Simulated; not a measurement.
**MgAl2C2: convergence with smearing width**

MgAl2C2:

```
Al Mg C
1.0
     3.37700    0.00000    0.00000
    -1.68850    2.92457    0.00000
     0.00000    0.00000    5.81700
Al Mg C
2 1 2
Direct
  0.64301 0.30830 0.62562
  0.32966 0.65056 0.37311
  0.02420 0.02226 0.00541
  0.66109 0.33667 0.26472
  0.32234 0.65709 0.73446
```

The cell isn't the ideal one: atoms moved at random, drawn with an rms of 0.05 Å.

```yaml
Program: an electronic-structure code
Task: convergence study
Functional: PBEsol
Potentials_or_basis: PseudoDojo standard (PBEsol files)
Cutoff: 1143 eV
Density_cutoff: 4572 eV
k_mesh: 7 × 7 × 4
Occupations: methfessel-paxton, width 0.3 eV
Spin: no spin polarisation
```

These are the settings of the first run; the series varies smearing width, with any setting tied to it.

Hardware: 2 threads of Intel(R) Xeon(R) Processor @ 2.50GHz (Skylake/Cascade Lake), with other jobs on the host.

| smearing width | energy less the tightest run, at zero smearing (meV/atom) | SCF cycles | CPU time (s) | peak memory (GiB) |
| --- | --- | --- | --- | --- |
| 0.3 eV | 0.00 | 9 | 58 | 0.57 |
| 0.2 eV | 0.00 | 9 | 56 | 0.57 |
| 0.15 eV | 0.00 | 9 | 55 | 0.57 |
| 0.1 eV | 0.00 | 9 | 58 | 0.57 |
| 0.05 eV | 0.00 | 9 | 57 | 0.57 |
| 0.025 eV | 0.00 | 9 | 56 | 0.57 |
| 0.01 eV | 0.00 | 9 | 54 | 0.57 |
| 0.005 eV | 0.00 | 9 | 55 | 0.57 |

Against the tightest run, the energy stays within 1 meV/atom from 0.3 eV on. The tightest run that finished is the yardstick and may itself not be fully converged.
